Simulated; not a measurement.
# EuS (Fm-3m): a series of runs

One crystal, EuS, is run at these levels: PBE; tasks: single point.

Everything below comes from runs of the program. Logs are shortened: lines on timing, memory, paths and dates and some standing lists are left out, and cuts for length are marked.

**What was measured.**

“Crystal-field mediated electronic transitions of EuS up to 35 GPa”, 2022, pmc:8786971 reports, for a powder of EuS at 300 K: band gap 1.72 eV (optical).

How close the calculation comes is told below.

**1. The crystal as given**

It takes space group Fm-3m (No. 225, cubic). Conventional cell: a = 5.957 Å, b = 5.957 Å, c = 5.957 Å, α = 90.00°, β = 90.00°, γ = 90.00°. Eu (site symmetry m-3m) has 6 S at 2.98 Å as nearest neighbours. Around S (site symmetry m-3m) lie 6 Eu at 2.98 Å.

**2. Single point, PBE, collinear spin, ferromagnetic start**

Contents of input.yaml:

```yaml
crystal:
  lattice:
    - [0.0, 2.9785, 2.9785]
    - [2.9785, 0.0, 2.9785]
    - [2.9785, 2.9785, 0.0]
  atoms:
    - { symbol: Eu, position: [0.0, 0.0, 0.0], spin: 7.0 }
    - { symbol: S, position: [0.5, 0.5, 0.5] }
hamiltonian:
  xc: pbe
  pseudopotentials: { kind: paw }
magnetization:
  spin_polarized: true
kpoints:
  mp_grid: { grid: [8, 8, 8] }
scf:
  occupations: { method: gaussian, width: 0.018 }
output:
  forces: true
  stress: true
  eigenvalues: true
```

Potentials or basis: built-in PAW.

Launch:

```console
> dft run input.yaml --threads 2 --pin off --max-ram 5632MiB --backend cpu --events-out ev --progress --plain --runs-dir out
```

What it wrote:

```text
Warning: RAYON_NUM_THREADS=2 ignored (pool sized by the plan → 2); use --threads N
Engine: dft, aarch64-unknown-linux-gnu
Pseudopotentials: kind: paw
Pseudopotential: Eu, paw, valence charge 17, recommended cutoff 420 eV (normal), Eu.paw
Pseudopotential: S, paw, valence charge 6, recommended cutoff 420 eV (normal), S.paw
Functional definition: PBE
  parameter kappa = 0.804
  parameter beta = 0.06672455060314922
  exchange = pbe_x(kappa = kappa, mu = beta*pi^2/3)
  correlation = pbe_c(beta = beta)
Crystal: 2 atoms, lattice volume = 52.847 Å³
Basis set: ecut = 420 eV, 1037 PW (Γ), exchange–correlation on 60×60×60 points (8 copies of the dense FFT grid, shifted against one another)
Bands: 19, of which v1, the nominal top of the filled ones, is band 12 counted from 1 (11 counted from 0)
Symmetry: 48 space group operations
Space group: Fm-3m (ITA 225), of the structure as read, at distance tolerance 3.8e-5 Å
Magnetic group: BNS 225.116 (UNI 1618), of the structure as read, at distance tolerance 3.8e-5 Å
k-points: 29 of 512
Non-local potential: Eu, projectors of the file, l = 0: 3, l = 1: 2, l = 2: 2, l = 3: 3
Non-local potential: S, projectors of the file, l = 0: 2, l = 1: 2, l = 2: 2
PAW form: soft (Blöchl's): semilocal exchange-correlation on the pseudo side does not see the compensation charge
PAW one-centre angular grid: Eu, 590 points (default); XC on 64 Gauss nodes
PAW one-centre angular grid: S, 110 points (default); XC on 64 Gauss nodes
Initial density: superposition of atomic densities (chi_scale 0.1, normalization cell)
Starting moments: Σ|m| = 7 μB on 1 of 2 sites
Initial wavefunctions: pseudopotential atomic-orbital guess
Functional: x = pbe(κ = 0.804, μ = 0.2195149727645171), c = pbe(β = 0.06672455060314922)
SCF iter   1: F=—  HF=-9672.007984 eV  |F-HF|=—  |Δ(HF+E_count)|=         —  Δρ=4.00e-2 (↑4.00e-2 ↓2.35e-2)  dr2=9.88e-1  dr2_m=3.63e-1  M=6.865 μB ∫|m|=6.957 μB  β_m=0.30  ethr=3.10e-3  ⟨swp⟩=6.1  Hψ=5256  notcnv=0
Mixer restart at iter 1: flushing history
preconditioner: auto → Kerker (q_TF=auto, 2.375 Å⁻¹)  [metal: Δε(μ)=0.021 eV  Ē_g=12.054 eV  σ=0.018 eV  W_gap=0.48  n_scr=14 (ndim 8)  ℏωp=23.4 eV  f_vac=0.000  D(μ)=3.91/eV (n_scr^D=58)]
spin=Collinear: Kerker preconditioning applied to the charge; magnetization (m = ρ↑ − ρ↓) channel mixes plain (no charge-response kernel on spin).
SCF iter   2: F=—  HF=-9672.208793 eV  |F-HF|=—  |Δ(HF+E_count)|=   2.01e-1  Δρ=2.68e-2 (↑2.68e-2 ↓1.68e-2)  dr2=5.02e-1  dr2_m=1.66e-1  M=6.871 μB ∫|m|=6.967 μB  β_m=0.55  ethr=3.10e-3  ⟨swp⟩=2.3  Hψ=2087  notcnv=0  defer=58
preconditioner: auto → none  [insulator: Δε(μ)=0.026 eV  Ē_g=11.936 eV  σ=0.018 eV  W_gap=0.52  n_scr=14 (ndim 8)  ℏωp=23.4 eV  f_vac=0.000  D(μ)=2.99/eV (n_scr^D=26)  ε∞_Penn≈4.8]
SCF iter   3: F=—  HF=-9672.630628 eV  |F-HF|=—  |Δ(HF+E_count)|=   4.22e-1  Δρ=1.45e-2 (↑1.45e-2 ↓3.58e-3)  dr2=1.02e-1  dr2_m=2.96e-2  M=6.902 μB ∫|m|=7.031 μB  β_m=0.61  ethr=2.18e-3  ⟨swp⟩=3.1  Hψ=2139  notcnv=0  defer=64
SCF iter   4: F=—  HF=-9672.810376 eV  |F-HF|=—  |Δ(HF+E_count)|=         —  Δρ=3.55e-3 (↑3.55e-3 ↓3.03e-3)  dr2=2.39e-2  dr2_m=1.72e-3  M=6.959 μB ∫|m|=7.073 μB  β_m=0.61  ethr=4.42e-4  ⟨swp⟩=3.4  Hψ=2805  notcnv=0  defer=67
Mixer restart at iter 4: flushing history
SCF iter   5: F=—  HF=-9672.826570 eV  |F-HF|=—  |Δ(HF+E_count)|=   1.62e-2  Δρ=6.96e-3 (↑6.96e-3 ↓1.11e-3)  dr2=2.49e-2  dr2_m=6.10e-3  M=6.965 μB ∫|m|=7.098 μB  β_m=0.61  ethr=1.04e-4  ⟨swp⟩=3.0  Hψ=2397  notcnv=0  defer=73
SCF iter   6: F=—  HF=-9672.862315 eV  |F-HF|=—  |Δ(HF+E_count)|=   3.57e-2  Δρ=1.42e-3 (↑1.42e-3 ↓1.22e-3)  dr2=7.34e-4  dr2_m=4.44e-4  M=6.965 μB ∫|m|=7.094 μB  β_m=0.66  ethr=1.04e-4  ⟨swp⟩=3.3  Hψ=2464  notcnv=0  defer=73
SCF iter   7: F=—  HF=-9672.878890 eV  |F-HF|=—  |Δ(HF+E_count)|=   1.66e-2  Δρ=3.51e-3 (↑3.51e-3 ↓5.30e-4)  dr2=4.94e-3  dr2_m=1.60e-3  M=6.985 μB ∫|m|=7.117 μB  β_m=0.66  ethr=3.19e-6  ⟨swp⟩=2.2  Hψ=2418  notcnv=0  defer=75
SCF iter   8: F=—  HF=-9672.891195 eV  |F-HF|=—  |Δ(HF+E_count)|=   1.23e-2  Δρ=1.12e-3 (↑1.12e-3 ↓1.04e-4)  dr2=5.03e-4  dr2_m=1.58e-4  M=6.988 μB ∫|m|=7.122 μB  β_m=0.83  ethr=3.19e-6  ⟨swp⟩=3.7  Hψ=2598  notcnv=0  defer=75
SCF iter   9: F=—  HF=-9672.892655 eV  |F-HF|=—  |Δ(HF+E_count)|=   1.46e-3  Δρ=1.57e-4 (↑1.57e-4 ↓3.91e-5)  dr2=2.40e-5  dr2_m=2.56e-6  M=6.988 μB ∫|m|=7.122 μB  β_m=0.86  ethr=2.19e-6  ⟨swp⟩=2.5  Hψ=2477  notcnv=0  defer=75
SCF iter  10: F=—  HF=-9672.889378 eV  |F-HF|=—  |Δ(HF+E_count)|=   3.28e-3  Δρ=3.61e-5 (↑3.61e-5 ↓6.27e-6)  dr2=9.63e-7  dr2_m=1.65e-7  M=6.988 μB ∫|m|=7.121 μB  β_m=0.93  ethr=1.04e-7  ⟨swp⟩=2.0  Hψ=2014  notcnv=0  defer=75
SCF iter  11: F=—  HF=-9672.889379 eV  |F-HF|=—  |Δ(HF+E_count)|=   1.32e-6  Δρ=9.50e-6 (↑9.50e-6 ↓3.31e-6)  dr2=3.37e-8  dr2_m=1.40e-8  M=6.988 μB ∫|m|=7.121 μB  β_m=0.97  ethr=4.19e-9  ⟨swp⟩=2.4  Hψ=1802  notcnv=0  defer=75
SCF iter  12: F=-9672.889379 eV  HF=-9672.889379 eV  |F-HF|=4.73e-8  |Δ(HF+E_count)|=   4.05e-8  Δρ=1.03e-5 (↑1.03e-5 ↓3.60e-7)  dr2=4.82e-8  dr2_m=1.26e-8  M=6.988 μB ∫|m|=7.121 μB  ethr=1.46e-10  ⟨swp⟩=6.0  Hψ=5011  notcnv=0
SCF 1 converged in 12 iterations: F = -9672.889379 eV  dr2 = 4.82e-8
the search or the solves at the SCF's close seem to have found levels that the self-consistency loop had missed (the run counts 1). By its estimate they hold under 1e-12 electrons; where the run keeps them, the occupations were computed again with them
SCF converged after 12 iterations
Magnetization: 6.9883 μB (14.9941 up, 8.0059 down)
Absolute magnetization: 7.1211 μB (∫|ρ↑−ρ↓|, with the PAW one-centre terms)
Spin contamination: 0.0109 ħ² per cell (⟨S²⟩ above its minimum at these occupations)
Per-site moments (μB) at R_I (Å): [(6.762725202872084, 1.22863125), (-0.059845177564002476, 1.22863125)]
Free energy (F): -9672.889379 eV
Harris-Foulkes:  -9672.889379 eV  (|F-HF|=4.73e-8)
Internal energy: -9672.889269 eV  (E = F + TS)
E sigma→0 (E₀):  -9672.889324 eV
Entropy (-TS):   -0.000110 eV (-0.055 meV/atom)
Fermi energy:    10.288091 eV
--- Per-component energies (eV) ---
  E_band       = -7.563679
  E_kinetic    = 460.186160
  E_local      = -2149.940671  (includes V_loc(G=0)·N_el)
  E_nonlocal   = 499.463020
  E_hartree    = 850.447237
  E_xc         = -276.233065
  E_vxc        = -292.759010  (∫ρ·V_xc dr)
  E_paw        = -6987.167269  (= ΣΔE_a)
  E_vpaw       = -225.419979  (= ΣTr[D̂ρ^β])
  E_aug_tail   = 0.000002  (compensation charges beyond the density's cutoff)
  E_ewald      = -2069.644683
  E_smearing   = -0.000110  (= −TS)
  E_closure    = 0.000000  (closes the sum)
  Σ components = -9672.889379   (vs F -9672.889379, Δ=0.00e0)
--- Forces (eV/Å), atoms counted from 1 ---
  atom   1  Eu    -0.00000000     0.00000000     0.00000000
  atom   2  S      0.00000000    -0.00000000     0.00000000
  max |Σ_I F_I| component: 9.63e-30 eV/Å
--- Stress (GPa, compression-positive) ---
       -2.472694       0.000000       0.000000
       -0.000000      -2.472694       0.000000
       -0.000000      -0.000000      -2.472694
  P = ⅓ Tr σ = -2.4727 GPa (-24.727 kbar)
--- Band table (eV; the first three rows and the last of 58) ---
  k-point 0 ↑: bands = ["-31.1197", "-9.8243", "-9.8243", "-9.8243", "-3.1219", "7.5786", "7.5786", "7.5786", "9.9193", "10.0771", "10.0771", "10.0771", "10.3940", "10.3940", "10.3940", "11.1717", "11.4357", "11.4357", "11.4357"]
  k-point 1 ↑: bands = ["-31.1178", "-9.8759", "-9.8279", "-9.8279", "-3.0036", "7.0311", "7.3785", "7.3785", "9.9115", "10.0472", "10.0472", "10.0779", "10.2189", "10.2589", "10.2589", "11.4706", "11.7292", "11.7292", "12.0574"]
  k-point 2 ↑: bands = ["-31.1133", "-9.9955", "-9.8367", "-9.8367", "-2.7133", "6.0460", "6.9662", "6.9662", "9.8987", "9.9954", "9.9954", "10.0794", "10.1027", "10.1163", "10.1163", "11.8156", "12.4523", "12.4523", "13.4355"]
  k-point 28 ↓: bands = ["-28.0222", "-7.7251", "-7.7251", "-7.6892", "-2.5371", "6.3937", "6.8056", "6.8056", "12.5797", "12.5797", "14.4640", "14.5674", "14.6075", "14.6075", "14.7593", "15.0020", "15.0020", "15.0269", "15.3972"]
```

Wall time 3.4 s (2 threads of Arm Neoverse V2, shared host); peak memory 0.37 GiB.

What came out:

```
Free energy            : -9672.8894 eV
Pressure               : -2.5 GPa
Band gap on the k mesh : none (metal or under the smearing width)
Net moment             : 6.99 μB per cell
Absolute moment        : 7.12 μB per cell
Site moments           : Eu +6.76; S -0.06 μB
```

Levels at points of the mesh, in eV from the Fermi level:
Spin up:
| k point | band 11 | band 12 | band 13 | band 14 | band 15 | band 16 | band 17 | band 18 | band 19 |
| --- | --- | --- | --- | --- | --- | --- | --- | --- | --- |
| (0.00, 0.00, 0.00) | -0.21 | -0.21 | 0.11 | 0.11 | 0.11 | 0.88 | 1.15 | 1.15 | 1.15 |
| (0.00, 0.00, -0.50) | -0.34 | -0.25 | -0.25 | -0.22 | -0.21 | 3.00 | 3.29 | 3.72 | 3.72 |
| (0.00, -0.50, -0.50) | -0.28 | -0.27 | -0.27 | -0.23 | -0.04 | -0.04 | 3.15 | 3.31 | 4.58 |
Spin down:
```
             k point  band 4  band 5  band 6  band 7  band 8  band 9  band 10  band 11  band 12  band 13
  (0.00, 0.00, 0.00)  -17.79  -13.40   -2.56   -2.56   -2.56    1.49     1.91     1.91     1.91     2.80
 (0.00, 0.00, -0.50)  -17.82  -12.44   -5.07   -3.69   -3.69    2.90     4.05     4.05     4.12     4.36
(0.00, -0.50, -0.50)  -17.92  -13.07   -3.68   -2.91   -2.91   -0.08     3.99     4.03     4.21     4.30
```

Caveat: spin-orbit coupling is left out, which moves the levels of the heavy elements; a cell with one magnetic atom can't hold antiferromagnetic order, which such compounds often take; without U or exact exchange the f levels are misplaced, which can close gaps and shift moments and volumes.

**3. Single point, PBE, collinear spin, ferromagnetic start**

Changes to input.yaml since step 2:

```diff
@@ -16,3 +16,3 @@
 scf:
-  occupations: { method: gaussian, width: 0.018 }
+  occupations: { method: gaussian, width: 0.019 }
 output:
```

Potentials or basis: built-in PAW.

Launch:

```console
> dft run input.yaml --threads 2 --pin off --max-ram 5632MiB --backend cpu --events-out ev --progress --plain --runs-dir out
```

Wall time 2.9 s (2 threads of Arm Neoverse V2, shared host); peak memory 0.38 GiB.

Results (log left out):

```yaml
Free_energy: -9672.8894 eV
Pressure: -2.5 GPa
Band_gap_on_the_k_mesh: none (metal or under the smearing width)
Net_moment: 6.99 μB per cell
Absolute_moment: 7.12 μB per cell
Site_moments: Eu +6.76; S -0.06 μB
```

Levels at points of the mesh, in eV from the Fermi level:
Spin up:
```csv
k point,band 13,band 14,band 15,band 16,band 17,band 18
"(0.00, 0.00, 0.00)",0.11,0.11,0.11,0.88,1.15,1.15
"(0.00, 0.00, -0.50)",-0.25,-0.22,-0.21,3.00,3.29,3.72
"(0.00, -0.50, -0.50)",-0.27,-0.23,-0.04,-0.04,3.15,3.31
```
Spin down:
| k point | band 6 | band 7 | band 8 | band 9 | band 10 | band 11 |
| --- | --- | --- | --- | --- | --- | --- |
| (0.00, 0.00, 0.00) | -2.56 | -2.56 | -2.56 | 1.49 | 1.91 | 1.91 |
| (0.00, 0.00, -0.50) | -5.07 | -3.69 | -3.69 | 2.90 | 4.05 | 4.05 |
| (0.00, -0.50, -0.50) | -3.68 | -2.90 | -2.90 | -0.08 | 3.99 | 4.03 |

Caveat: spin-orbit coupling is left out, which moves the levels of the heavy elements; a cell with one magnetic atom can't hold antiferromagnetic order, which such compounds often take; without U or exact exchange the f levels are misplaced, which can close gaps and shift moments and volumes. The state reached can hang on the start; a lower one may exist.

**4. Single point, PBE, collinear spin, ferromagnetic start**

Changes to input.yaml since step 3:

```diff
@@ -16,3 +16,3 @@
 scf:
-  occupations: { method: gaussian, width: 0.019 }
+  occupations: { method: gaussian, width: 0.02 }
 output:
```

Launch:

```console
> dft run input.yaml --threads 2 --pin off --max-ram 5632MiB --backend cpu --events-out ev --progress --plain --runs-dir out
```

Run time: 3.5 s. Hardware: 2 threads of Arm Neoverse V2, shared host; peak memory 0.38 GiB.

Results (log left out):

```yaml
Free_energy: -9672.8894 eV
Pressure: -2.5 GPa
Band_gap_on_the_k_mesh: none (metal or under the smearing width)
Net_moment: 6.99 μB per cell
Absolute_moment: 7.12 μB per cell
Site_moments: Eu +6.76; S -0.06 μB
```

Levels at points of the mesh, in eV from the Fermi level:
Spin up:
```
             k point  band 11  band 12  band 13  band 14  band 15  band 16  band 17  band 18  band 19
  (0.00, 0.00, 0.00)    -0.21    -0.21     0.11     0.11     0.11     0.88     1.15     1.15     1.15
 (0.00, 0.00, -0.50)    -0.34    -0.25    -0.25    -0.22    -0.21     3.00     3.29     3.72     3.72
(0.00, -0.50, -0.50)    -0.28    -0.27    -0.27    -0.23    -0.04    -0.04     3.15     3.31     4.58
```
Spin down:
| k point | band 5 | band 6 | band 7 | band 8 | band 9 | band 10 | band 11 | band 12 |
| --- | --- | --- | --- | --- | --- | --- | --- | --- |
| (0.00, 0.00, 0.00) | -13.40 | -2.56 | -2.56 | -2.56 | 1.49 | 1.91 | 1.91 | 1.91 |
| (0.00, 0.00, -0.50) | -12.44 | -5.07 | -3.69 | -3.69 | 2.90 | 4.05 | 4.05 | 4.12 |
| (0.00, -0.50, -0.50) | -13.07 | -3.68 | -2.90 | -2.90 | -0.08 | 3.99 | 4.03 | 4.21 |

Caveat: spin-orbit coupling is left out, which moves the levels of the heavy elements; a cell with one magnetic atom can't hold antiferromagnetic order, which such compounds often take; without U or exact exchange the f levels are misplaced, which can close gaps and shift moments and volumes.

(Part 1 of 2 ends here.)
